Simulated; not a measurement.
## ScAl: random displacements

Level of theory: DFT PBEsol, scalar-relativistic, plane waves, PAW. Cutoff 420 eV, Γ-centred 10×10×10 k-points, Gaussian smearing of 0.4 eV. No spin polarisation. Energies are free energies at this smearing, counted from the undisturbed cell; pressure is positive in compression.

Zero of the scan (as given, not relaxed at this level, and it needn't be the usual structure):

```
CELL_PARAMETERS angstrom
-3.37035 3.37035 3.37035
3.37035 -3.37035 3.37035
3.37035 3.37035 -3.37035
ATOMIC_POSITIONS crystal
Sc 0.50000 0.50000 0.50000
Sc 0.00000 0.00000 0.50000
Sc 0.00000 0.50000 0.00000
Sc 0.50000 0.00000 0.00000
Al 0.00000 0.00000 0.00000
Al 0.50000 0.50000 0.00000
Al 0.50000 0.00000 0.50000
Al 0.00000 0.50000 0.50000
```

The atoms are displaced (Å, in the unstrained cell):

```tsv
atom	ux	uy	uz
Sc1	0.014	0.010	-0.034
Sc2	-0.009	0.016	0.011
Sc3	-0.029	-0.057	0.010
Sc4	0.038	0.005	-0.035
Al5	-0.020	0.021	0.008
Al6	-0.025	0.019	-0.008
Al7	-0.008	0.009	0.000
Al8	0.038	-0.023	0.049
```

The cell is not strained.

Question: What are the energy change, the stress and the forces?

Answer: ΔE = 6.3 meV/atom; stress (xx, yy, zz, yz, xz, xy; compression positive) (-1.42, -1.37, -1.38, -0.05, 0.03, -0.06) GPa.
```tsv
atom	Fx (eV/Å)	Fy	Fz
Sc1	0.01	-0.17	0.20
Sc2	0.12	-0.30	0.03
Sc3	0.01	0.46	-0.10
Sc4	-0.28	0.28	0.34
Al5	0.25	-0.31	-0.07
Al6	0.30	0.02	-0.01
Al7	-0.06	0.08	-0.23
Al8	-0.34	-0.04	-0.17
```

Cost: 1 run of about 3 core-minutes, on Arm Neoverse V2 (shared hosts).